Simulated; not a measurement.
Input and command of a calculation (plane waves; scalar-relativistic PAW potentials unless the input names others):

```yaml
crystal:
  lattice:
    - [3.522, 0.0, 0.0]
    - [0.0, 3.522, 0.0]
    - [0.0, 0.0, 3.522]
  atoms:
    - { symbol: Li, position: [0.5, 0.5, 0.5] }
    - { symbol: Pb, position: [0.0, 0.0, 0.0] }
basis:
  ecutwfc: 420
kpoints:
  mp_grid: { grid: [14, 14, 14] }
hamiltonian:
  xc: PBE-sol
scf:
  occupations: { method: gaussian, width: 0.15 }
  max_iter: 80
output:
  forces: true
  eigenvalues: true
  stress: true
```

```bash
dft run input.yaml --threads 1 --pin off --max-ram 1228MiB --backend cpu --events-out ev --progress --plain --runs-dir out
```

Task: Will this input run?

Result: The program refuses it, because of an unknown functional (hamiltonian.xc: "pbesol" → "PBE-sol"; the functional meant is spelt pbesol). With the sound run's settings it is accepted.

Abridged log:
```
Error: YAML parse error: error: line 14 column 7: hamiltonian.xc: unknown variant `PBE-sol`, expected one of `lda`, `lda-pw`, `pw92`, `pbe`, `pbesol`, `rpbe`, `revpbe`, `blyp`, `pbe0`, `revpbe0`, `b3lyp`, `b3lyp5`, `hse06`, `wpbeh`, `hiss`, `lc_wpbe`, `cam_b3lyp`, `hf`, `r2scan`, `r2scanh`, `r2scan0`, `r2scan50`
  --> <input>:14:7
   |
12 |   mp_grid: { grid: [14, 14, 14] }
13 | hamiltonian:
14 |   xc: PBE-sol
   |       ^ hamiltonian.xc: unknown variant `PBE-sol`, expected one of `lda`, `lda-pw`, `pw92`, `pbe`, `pbesol`, `rpbe`, `revpbe`, `blyp`, `pbe0`, `revpbe0`, `b3lyp`, `b3lyp5`, `hse06`, `wpbeh`, `hiss`, `lc_wpbe`, `cam_b3lyp`, `hf`, `r2scan`, `r2scanh`, `r2scan0`, `r2scan50`
15 | scf:
16 |   occupations: { method: gaussian, width: 0.15 }
   |
```